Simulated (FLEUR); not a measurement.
# HfS2 (P-3m1) in FLEUR: a series of runs

Runs on HfS2. Level: PBE. Tasks: band structure, equation of state.

Program: FLEUR MaX-R8.1 (patched build s14). These are calculated values, not measurements. Logs are shortened: lines on timing, memory, paths and dates and some standing lists are left out, and cuts for length are marked.

**Measured values to compare with.**

“Stress-Tuned Optical Transitions in Layered 1T-MX2 (M=Hf, Zr, Sn; X=S, Se) Crystals”, 2022, pmc:9565717 quotes, for a bulk crystal of HfS2: band gap 1.96 eV (indirect).

How close the calculation comes is told below.

## 1. The structure

The structure is trigonal, space group P-3m1 (No. 164). The conventional cell has a = 3.640 Å, b = 3.640 Å, c = 6.056 Å, α = 90.00°, β = 90.00°, γ = 120.00°. Hf (site symmetry -3m) has 6 S at 2.54 Å as nearest neighbours. S (site symmetry 3m) has 3 Hf at 2.54 Å as nearest neighbours.

The cell is a database's computed one.

## 2. Band structure, PBE

File inp.xml:

```xml
<?xml version="1.0" encoding="UTF-8" standalone="no"?>
<fleurInput fleurInputVersion="0.39">
   <comment>
      HfS2                                                                                                
   </comment>
   <calculationSetup>
      <cutoffs Kmax="3.5" Gmax="17.5" GmaxXC="17.5" numbands="0"/>
      <scfLoop itmax="60" minDistance="0.00001" maxIterBroyd="15" imix="Anderson" alpha="0.05" precondParam="0.0" spinf="2.0"/>
      <coreElectrons ctail="T" frcor="F" kcrel="0" coretail_lmax="0"/>
      <xcFunctional name="pbe" relativisticCorrections="F"/>
      <magnetism jspins="1"/>
      <soc l_soc="F" theta="0.0" phi="0.0" spav="F"/>
      <expertModes spex="0" secvar="F"/>
      <geometryOptimization l_f="F" forcealpha="1.0" forcemix="BFGS" epsdisp="0.00001" epsforce="0.00001"/>
      <ldaU l_linMix="F" mixParam="0.05" spinf="1.0"/>
   </calculationSetup>
   <cell>
      <bzIntegration valenceElectrons="38.0" mode="hist" fermiSmearingEnergy="0.00183747">
         <kPointListSelection listName="default-1"/>
         <!-- k-points included here -->
         <xi:include xmlns:xi="http://www.w3.org/2001/XInclude" href="kpts.xml"> </xi:include>
      </bzIntegration>
      <!-- symmetry operations included here -->
      <xi:include xmlns:xi="http://www.w3.org/2001/XInclude" href="sym.xml"> </xi:include>
      <bulkLattice scale="1.0">
         <bravaisMatrix>
[... 29 lines left out ...]
            <stateOccupation state="(3p3/2)" spinUp="1.333333" spinDown="1.333333"/>
         </electronConfig>
         <energyParameters s="3" p="3" d="3" f="4"/>
         <lo type="SCLO" l="0" n="3" eDeriv="2"/>
         <lo type="SCLO" l="1" n="3" eDeriv="2"/>
         <lo type="SCLO" l="2" n="3" eDeriv="2"/>
         <lo type="SCLO" l="3" n="4" eDeriv="2"/>
      </species>
   </atomSpecies>
   <atomGroups>
      <atomGroup species="Hafnium (Hf)">
         <relPos label="                   1">.0000000000 .0000000000 .0000000000</relPos>
         <force calculate="T" relaxXYZ="TTT"/>
      </atomGroup>
      <atomGroup species="Sulfur (S)">
         <relPos label="                   2">1.000/3.000 -1.000/3.000 .2360479500</relPos>
         <relPos label="                   3">-1.000/3.000 1.000/3.000 -.2360479500</relPos>
         <force calculate="T" relaxXYZ="TTT"/>
      </atomGroup>
   </atomGroups>
   <output dos="F" band="F" slice="F">
      <checks vchk="F" cdinf="F"/>
      <bandDOS minEnergy="-.5*Htr" maxEnergy="0.5*Htr" sigma="0.015" storeEVData="T"/>
      <vacuumDOS vacdos="F" integ="F" star="F" nstars="0" locx1="0.0" locy1="0.0" locx2="0.0" locy2="0.0" nstm="0" tworkf="0.0"/>
      <unfoldingBand unfoldBand="F" supercellX="1" supercellY="1" supercellZ="1"/>
      <plotting iplot="0" polar="F">
         <plot TwoD="T" vec1="  1.0  0.0  0.0" vec2="  0.0  1.0  0.0" vec3="  0.0  0.0  1.0" zero="  0.0  0.0  0.0" file="plot"/>
      </plotting>
      <chargeDensitySlicing numkpt="0" minEigenval="0.0" maxEigenval="0.0" nnne="0" pallst="F"/>
      <specialOutput eonly="F"/>
      <magneticCircularDichroism mcd="F" energyLo="-10.0" energyUp="0.0"/>
   </output>
  <!-- We include the file relax.xml here to enable relaxations (see documentation) -->
  <xi:include xmlns:xi="http://www.w3.org/2001/XInclude" href="relax.xml"> <xi:fallback/> </xi:include>
</fleurInput>
```

File crystal.txt:

```
HfS2
&input cartesian=F /
3.6396641800  0.0000000000  0.0000000000
-1.8198320900  3.1520416411  0.0000000000
0.0000000000  0.0000000000  6.0555624700
1.8897261246
1.0 1.0 1.0

3
72 0.0000000000  0.0000000000  0.0000000000
16 0.3333333333  0.6666666667  0.2360479500
16 0.6666666667  0.3333333333  0.7639520500

&kpt div1=8 div2=8 div3=5 gamma=T /
```

File inp.xml (bands):

```
<?xml version="1.0" encoding="UTF-8" standalone="no"?>
<fleurInput fleurInputVersion="0.39">
   <comment>
      HfS2                                                                                                
   </comment>
   <calculationSetup>
      <cutoffs Kmax="3.5" Gmax="17.5" GmaxXC="17.5" numbands="0"/>
      <scfLoop itmax="60" minDistance="0.00001" maxIterBroyd="15" imix="Anderson" alpha="0.05" precondParam="0.0" spinf="2.0"/>
      <coreElectrons ctail="T" frcor="F" kcrel="0" coretail_lmax="0"/>
      <xcFunctional name="pbe" relativisticCorrections="F"/>
      <magnetism jspins="1"/>
      <soc l_soc="F" theta="0.0" phi="0.0" spav="F"/>
      <expertModes spex="0" secvar="F"/>
      <geometryOptimization l_f="F" forcealpha="1.0" forcemix="BFGS" epsdisp="0.00001" epsforce="0.00001"/>
      <ldaU l_linMix="F" mixParam="0.05" spinf="1.0"/>
   </calculationSetup>
   <cell>
      <bzIntegration valenceElectrons="38.0" mode="hist" fermiSmearingEnergy="0.00183747">
         <kPointListSelection listName="path-1"/>
         <!-- k-points included here -->
         <xi:include xmlns:xi="http://www.w3.org/2001/XInclude" href="kpts.xml"> </xi:include>
      </bzIntegration>
      <!-- symmetry operations included here -->
      <xi:include xmlns:xi="http://www.w3.org/2001/XInclude" href="sym.xml"> </xi:include>
      <bulkLattice scale="1.0">
         <bravaisMatrix>
[... 30 lines left out ...]
         </electronConfig>
         <energyParameters s="3" p="3" d="3" f="4"/>
         <lo type="SCLO" l="0" n="3" eDeriv="2"/>
         <lo type="SCLO" l="1" n="3" eDeriv="2"/>
         <lo type="SCLO" l="2" n="3" eDeriv="2"/>
         <lo type="SCLO" l="3" n="4" eDeriv="2"/>
      </species>
   </atomSpecies>
   <atomGroups>
      <atomGroup species="Hafnium (Hf)">
         <relPos label="                   1">.0000000000 .0000000000 .0000000000</relPos>
         <force calculate="T" relaxXYZ="TTT"/>
      </atomGroup>
      <atomGroup species="Sulfur (S)">
         <relPos label="                   2">1.000/3.000 -1.000/3.000 .2360479500</relPos>
         <relPos label="                   3">-1.000/3.000 1.000/3.000 -.2360479500</relPos>
         <force calculate="T" relaxXYZ="TTT"/>
      </atomGroup>
   </atomGroups>
   <output dos="F" band="T" slice="F">
      <checks vchk="F" cdinf="F"/>
      <bandDOS minEnergy="-.5*Htr" maxEnergy="0.5*Htr" sigma="0.015" storeEVData="T"/>
      <vacuumDOS vacdos="F" integ="F" star="F" nstars="0" locx1="0.0" locy1="0.0" locx2="0.0" locy2="0.0" nstm="0" tworkf="0.0"/>
      <unfoldingBand unfoldBand="F" supercellX="1" supercellY="1" supercellZ="1"/>
      <plotting iplot="0" polar="F">
         <plot TwoD="T" vec1="  1.0  0.0  0.0" vec2="  0.0  1.0  0.0" vec3="  0.0  0.0  1.0" zero="  0.0  0.0  0.0" file="plot"/>
      </plotting>
      <chargeDensitySlicing numkpt="0" minEigenval="0.0" maxEigenval="0.0" nnne="0" pallst="F"/>
      <specialOutput eonly="F"/>
      <magneticCircularDichroism mcd="F" energyLo="-10.0" energyUp="0.0"/>
   </output>
  <!-- We include the file relax.xml here to enable relaxations (see documentation) -->
  <xi:include xmlns:xi="http://www.w3.org/2001/XInclude" href="relax.xml"> <xi:fallback/> </xi:include>
</fleurInput>
```

Potentials or basis: all-electron, FLAPW.

Run with:

```console
$ inpgen -f crystal.txt -profile veryFastHighL
$ # inp.xml edited to the form shown
$ fleur
$ fleur   # second run, on inp.xml (bands)
```

What it wrote:

```text
Welcome to FLEUR        (www.flapw.de)
      MaX-Release 8.1          (www.max-centre.eu)

 ========== k-point set info ==========
 Selected k-point list: default-1
 k-point list type: mesh
 8 x 8 x 5
 Number of k points: 40

 ------------Calculation Setup---------------------------
 Number of OMP-threads    :            1
 Number of basis functions:          431
 Approximate size of matrices (H+S) per k-point:         0.003 GB
 --------------------------------------------------------
 Iteration:     1   Distance:      10.48053265 me/bohr^3
 Iteration:     2   Distance:       9.41208089 me/bohr^3
 Iteration:     3   Distance:       4.91915611 me/bohr^3
 Iteration:     4   Distance:       3.17384581 me/bohr^3
 Iteration:     5   Distance:       2.12653781 me/bohr^3
 Iteration:     6   Distance:       0.54017593 me/bohr^3
 Iteration:     7   Distance:       0.48037619 me/bohr^3
 Iteration:     8   Distance:       0.25914112 me/bohr^3
 Iteration:     9   Distance:       0.03912291 me/bohr^3
 Iteration:    10   Distance:       0.02216452 me/bohr^3
 Iteration:    11   Distance:       0.00523530 me/bohr^3
 Iteration:    12   Distance:       0.00494652 me/bohr^3
 Iteration:    13   Distance:       0.00043062 me/bohr^3
 Iteration:    14   Distance:       0.00023190 me/bohr^3
 Iteration:    15   Distance:       0.00003640 me/bohr^3
 Iteration:    16   Distance:       0.00003405 me/bohr^3
 Iteration:    17   Distance:       0.00002267 me/bohr^3
 Iteration:    18   Distance:       0.00000865 me/bohr^3

 ********************************************************************
 Run finished successfully
 Stop message:
   all done
 ********************************************************************
```

output (bands):

```text
Welcome to FLEUR        (www.flapw.de)
      MaX-Release 8.1          (www.max-centre.eu)

 ========== k-point set info ==========
 Selected k-point list: path-1
 k-point list type: path
 Number of k points: 60

 ------------Calculation Setup---------------------------
 Number of OMP-threads    :            1
 Number of basis functions:          435
 Approximate size of matrices (H+S) per k-point:         0.003 GB
 --------------------------------------------------------
 Fermi energy correction for insulators:
 No automatic correction of the Fermi energy has been performed.

 Note: Band structure data (together with different weights) is also stored in the banddos.hdf file.
       A convenient way of extracting and plotting the data from that file is by making use of the

 ********************************************************************
 Run finished successfully
 Stop message:
   Charge density postprocessing done.
 ********************************************************************
```

out.xml (last iteration):

```text
<iteration numberForCurrentRun="   18" overallNumber="   18">
         <energyParameters units="Htr">
            <atomicEP atomType="1" spin="1" branch="6s" branchLowest="-2.06" branchHighest="1.81" value="0.0592805597"/>
            <atomicEP atomType="1" spin="1" branch="6p" branchLowest="-0.84" branchHighest="2.68" value="0.1923587979"/>
            <atomicEP atomType="1" spin="1" branch="5d" branchLowest="-7.19" branchHighest="0.72" value="0.2074622241"/>
            <atomicEP atomType="1" spin="1" branch="4f" branchLowest="-9.99" branchHighest="-0.23" value="-0.2085952888"/>
            <loAtomicEP atomType="1" spin="1" branch="5s" branchLowest="-18.42" branchHighest="-2.06" value="-2.0772528192"/>
            <loAtomicEP atomType="1" spin="1" branch="5p" branchLowest="-13.51" branchHighest="-0.84" value="-0.9429224164"/>
            <loAtomicEP atomType="1" spin="1" branch="5d" branchLowest="-7.19" branchHighest="0.72" value="0.2036294392"/>
            <loAtomicEP atomType="1" spin="1" branch="4f" branchLowest="-9.99" branchHighest="-0.23" value="-0.2360413088"/>
            <atomicEP atomType="2" spin="1" branch="3s" branchLowest="-7.31" branchHighest="1.02" value="-0.3398677566"/>
            <atomicEP atomType="2" spin="1" branch="3p" branchLowest="-5.28" branchHighest="1.62" value="-0.0816266354"/>
            <atomicEP atomType="2" spin="1" branch="3d" branchLowest="-9.99" branchHighest="2.20" value="0.1408447233"/>
            <atomicEP atomType="2" spin="1" branch="4f" branchLowest="-9.99" branchHighest="5.22" value="0.3073630390"/>
            <loAtomicEP atomType="2" spin="1" branch="3s" branchLowest="-7.31" branchHighest="1.02" value="-0.3398677566"/>
            <loAtomicEP atomType="2" spin="1" branch="3p" branchLowest="-5.28" branchHighest="1.62" value="-0.0819824977"/>
            <loAtomicEP atomType="2" spin="1" branch="3d" branchLowest="-9.99" branchHighest="2.20" value="0.1408415689"/>
            <loAtomicEP atomType="2" spin="1" branch="4f" branchLowest="-9.99" branchHighest="5.22" value="0.3073618233"/>
         </energyParameters>
         <eigenvalues>
            <eigenvaluesAt spin="1" ikpt="1" k_x="0.00000000" k_y="0.00000000" k_z="0.00000000">
                      -2.0774238756       -0.9260542128       -0.9217665211       -0.9217665211       -0.2795613739
                      -0.2433047398       -0.2365159563       -0.2357318076       -0.2357318076       -0.2355239401
                      -0.2355239401       -0.2349540563       -0.2110852917        0.0314151203        0.0970433346
                       0.0970433346        0.1964529073        0.1973519010        0.1973519010        0.2730243867
                       0.2730243867        0.2980299728        0.4011162748        0.4038874508        0.4038874508
                       0.4150218535        0.5512966649        0.5512966649        0.6272389871        0.6753083402
[... 35 lines left out ...]
            <totalCharge value="38.0000000000"/>
         </valenceDensity>
         <coreStates atomType="     1" atomicNumber=" 72" spin="1" kinEnergy="  16349.4619445139" eigValSum="  -9229.6919209293" lostElectrons=" 0.000002">
            <state n="1" l="0" j="0.5" energy="-2395.7369871402" weight="1.0000000000"/>
            <state n="2" l="0" j="0.5" energy="-409.1359555883" weight="1.0000000000"/>
            <state n="2" l="1" j="0.5" energy="-390.7004360810" weight="1.0000000000"/>
            <state n="2" l="1" j="1.5" energy="-346.8962777282" weight="2.0000000000"/>
            <state n="3" l="0" j="0.5" energy="-92.9250875406" weight="1.0000000000"/>
            <state n="3" l="1" j="0.5" energy="-84.7608250773" weight="1.0000000000"/>
            <state n="3" l="1" j="1.5" energy="-75.3728892370" weight="2.0000000000"/>
            <state n="4" l="0" j="0.5" energy="-18.4166326343" weight="1.0000000000"/>
            <state n="3" l="2" j="1.5" energy="-61.5718134119" weight="2.0000000000"/>
            <state n="3" l="2" j="2.5" energy="-59.5245725515" weight="3.0000000000"/>
            <state n="4" l="1" j="0.5" energy="-15.0728555264" weight="1.0000000000"/>
            <state n="4" l="1" j="1.5" energy="-12.9249182851" weight="2.0000000000"/>
            <state n="4" l="2" j="1.5" energy="-7.4342962220" weight="2.0000000000"/>
            <state n="4" l="2" j="2.5" energy="-7.0410244845" weight="3.0000000000"/>
         </coreStates>
         <coreStates atomType="     2" atomicNumber=" 16" spin="1" kinEnergy="    387.5511312628" eigValSum="   -222.1747569281" lostElectrons=" 0.000718">
            <state n="1" l="0" j="0.5" energy="-87.9315200675" weight="1.0000000000"/>
            <state n="2" l="0" j="0.5" energy="-7.3111830252" weight="1.0000000000"/>
            <state n="2" l="1" j="0.5" energy="-5.3124562228" weight="1.0000000000"/>
            <state n="2" l="1" j="1.5" energy="-5.2661095743" weight="2.0000000000"/>
         </coreStates>
         <allElectronCharges>
            <spinDependentCharge spin="1" total="104.0000000" interstitial="7.3158326" mtSpheres="96.6841674"/>
            <totalCharge value="103.9999999905"/>
         </allElectronCharges>
         <totalEnergy                                    value="   -15896.3999271778" units="Htr">
            <sumOfEigenvalues                            value="    -9686.6627846470">
               <coreElectrons value="-9674.0414347855"/>
               <valenceElectrons value="-12.6213498616"/>
            </sumOfEigenvalues>
            <densityCoulombPotentialIntegral value="-26907.6575330120"/>
            <densityEffectivePotentialIntegral value="-27379.4492267420"/>
            <chargeDenXCDenIntegral value="-361.2655676893"/>
            <FockExchangeEnergyValence value="0.0000000000"/>
            <FockExchangeEnergyCore value="0.0000000000"/>
            <atomTypeDependentContributions atomType="1">
               <electronNucleiInteractionDifferentMTs value="18780.4992144082"/>
               <MadelungTerm value="-34.3469110805"/>
            </atomTypeDependentContributions>
            <atomTypeDependentContributions atomType="2">
               <electronNucleiInteractionDifferentMTs value="936.3611238834"/>
               <MadelungTerm value="-22.8847857054"/>
            </atomTypeDependentContributions>
            <tkbTimesEntropy value="0.0000000000"/>
            <freeEnergy value="-15896.3999271778"/>
            <extrapolationTo0K value="-15896.3999271778"/>
         </totalEnergy>
         <densityConvergence units="me/bohr^3">
            <chargeDensity spin="1" distance="0.0000086456"/>
         </densityConvergence>
      </iteration>
```

Run time: 33 s. Hardware: 1 thread of Intel Xeon 6975P-C (Granite Rapids), shared host; peak memory 0.08 GiB.

What came out:

```
Free energy                                           : -432563.0783 eV
Band gap on the k mesh                                : 1.20 eV, indirect (least direct gap 1.92 eV)
Band gap along the path                               : 1.18 eV, indirect (least direct gap 1.98 eV)
Valence electrons inside the program's atomic spheres : Hf 23.85; S 3.42 (radii Hf 2.59, S 1.85 bohr)
```

Levels at the corners of the path, in eV from the valence-band top:
```tsv
point	band 17	band 18	band 19	band 20	band 21	band 22
Γ	-0.06	-0.04	-0.04	2.02	2.02	2.70
M	-2.39	-1.74	-1.23	1.33	4.07	4.07
K	-2.03	-2.03	-1.63	2.63	3.75	3.75
Γ	-0.06	-0.04	-0.04	2.02	2.02	2.70
A	-1.59	-0.12	-0.12	1.99	1.99	2.96
L	-2.28	-1.06	-0.90	1.18	4.06	4.11
H	-2.03	-1.76	-1.76	2.79	3.46	3.46
A	-1.59	-0.12	-0.12	1.99	1.99	2.96
L	-2.28	-1.06	-0.90	1.18	4.06	4.11
M	-2.39	-1.74	-1.23	1.33	4.07	4.07
K	-2.03	-2.03	-1.63	2.63	3.75	3.75
H	-2.03	-1.76	-1.76	2.79	3.46	3.46
```

Core levels (eV from the Fermi level):
```
atom                                                                                                                                                                                                          levels
1 Hf  1s1/2 -65196.7, 2s1/2 -11138.6, 2p1/2 -10636.9, 2p3/2 -9444.9, 3s1/2 -2534.0, 3p1/2 -2311.9, 3p3/2 -2056.4, 4s1/2 -506.5, 3d3/2 -1680.9, 3d5/2 -1625.2, 4p1/2 -415.6, 4p3/2 -357.1, 4d3/2 -207.7, 4d5/2 -197.0
 2 S                                                                                                                                                         1s1/2 -2398.1, 2s1/2 -204.4, 2p1/2 -150.0, 2p3/2 -148.7
 3 S                                                                                                                                                         1s1/2 -2398.1, 2s1/2 -204.4, 2p1/2 -150.0, 2p3/2 -148.7
```

Caveat: spin-orbit coupling is left out, which moves the levels of the heavy elements.

[end of part 1 of 2]
